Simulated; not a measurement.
**Run, Cu₂WS₄**

The input, for the program (plane waves, PAW):

```yaml
crystal:
  lattice:
    - [0.0, 5.460991, 0.0]
    - [5.460991, 0.0, 0.0]
    - [2.730495, 2.730495, -5.049803]
  atoms:
    - { symbol: W, position: [0.0, 0.0, 0.0] }
    - { symbol: Cu, position: [0.0, 0.5, 0.0] }
    - { symbol: Cu, position: [0.5, 0.0, 0.0] }
    - { symbol: S, position: [0.357, 0.357, 0.7622] }
    - { symbol: S, position: [0.643, 0.1192, 0.2378] }
    - { symbol: S, position: [0.8808, 0.8808, 0.7622] }
    - { symbol: S, position: [0.1192, 0.643, 0.2378] }
  symmetry: { tolerance: 0.0003 }
kpoints:
  mp_grid: { grid: [5, 5, 5], shift: [0, 0, 0] }
  band_path:
    path:
      - [0.0, 0.0, 0.0]
      - [0.5, 0.5, 0.5]
      - [0.5, 0.5, 0.25]
      - [0.0, 0.5, 0.0]
      - [0.0, 0.0, 0.0]
      - [0.0, 0.0, -0.5]
      - [0.0, 0.35381458, -0.32309271]
      - [0.0, 0.64618542, 0.32309271]
      - [0.0, 0.0, 0.0]
      - [0.5, 0.5, 0.5]
      - [0.35381458, 0.64618542, 0.5]
    npoints: 6
magnetization:
  spin_polarized: false
scf:
  occupations: { method: fermi_dirac }
  lower_state_search: "off"
  max_iter: 200
hamiltonian:
  pseudopotentials: { kind: paw }
  xc: lda
basis:
  ecutwfc: 420
  fft_grid_basis: typed
output:
  forces: true
  stress: true
  eigenvalues: true
  bader: true
  populations: true
  elf: true
  write_potential: true
  volumetric_format: npy
  dos:
    e_range: [-12, 8]
    de: 0.05
    projected: { site_lists: { Cu: [Cu], S: [S], W: [W] } }
checkpoint:
  read: saved_state
```

The run starts from an earlier solution of this cell. 

Excerpt of what it printed:

```
SCF iter   1: F=—  Δρ=1.52e-3  dr2=3.35e-3
SCF iter   2: F=—  Δρ=1.52e-3  dr2=1.92e-3
SCF iter   3: F=—  Δρ=4.02e-4  dr2=2.66e-4
SCF iter   4: F=—  Δρ=1.80e-4  dr2=5.56e-5
SCF iter   5: F=—  Δρ=1.41e-4  dr2=2.16e-5
SCF iter   6: F=—  Δρ=3.07e-5  dr2=1.30e-6
SCF iter   7: F=-26722.2620 eV  Δρ=5.67e-6  dr2=7.70e-8
Free energy (F): -26722.2620 eV
Harris-Foulkes:  -26722.2620 eV  (|F-HF|=3.54e-8)
Internal energy: -26722.2615 eV  (E = F + TS)
E sigma→0 (E₀):  -26722.2618 eV
Entropy (-TS):   -0.0005 eV (-0.077 meV/atom)
Fermi energy:    7.2160 eV
--- Per-component energies (eV) ---
  E_band       = -1400.5470
  E_kinetic    = 1480.7678
  E_local      = -15418.3553  (includes V_loc(G=0)·N_el)
  E_nonlocal   = 918.9780
  E_hartree    = 6749.2456
  E_xc         = -826.4169
  E_vxc        = -818.5169  (∫ρ·V_xc dr)
  E_paw        = -13774.8192  (= ΣΔE_a)
  E_vpaw       = -1061.9346  (= ΣTr[D̂ρ^β])
  E_aug_tail   = 0.0003  (compensation charges beyond the density's cutoff)
  E_ewald      = -5853.4571
  E_core_change = 1.7953  (= ΣΔE_core)
  E_smearing   = -0.0005  (= −TS)
--- Forces (eV/Å), atoms counted from 1 ---
  atom   1  W      0.0000     0.0000     0.0000
  atom   2  Cu     0.0000     0.0000     0.0000
  atom   3  Cu     0.0000     0.0000     0.0000
  atom   4  S      0.3682     0.3682     0.7445
  atom   5  S      0.3682    -0.3682    -0.7445
  atom   6  S     -0.3682    -0.3682     0.7445
  atom   7  S     -0.3682     0.3682    -0.7445
--- Stress (GPa, compression-positive) ---
       -1.1910       0.0000       0.0000
        0.0000      -1.1910       0.0000
        0.0000       0.0000       2.6186
  P = ⅓ Tr σ = 0.0788 GPa (0.788 kbar)
--- Löwdin populations: 7 sites ---
  site symbol       q [e]
     0      W     13.4810
     1     Cu     18.2978
     2     Cu     18.2978
     3      S      6.3254
     4      S      6.3254
     5      S      6.3254
     6      S      6.3254
  spilling = 0.0082 (of n_electrons = 76.0000)
```

Origin: a database entry at a rescaled volume.

Cost: the run behind this (7 atoms in its input) took 80 s of wall time on one thread (processor not recorded). The program was a development build.
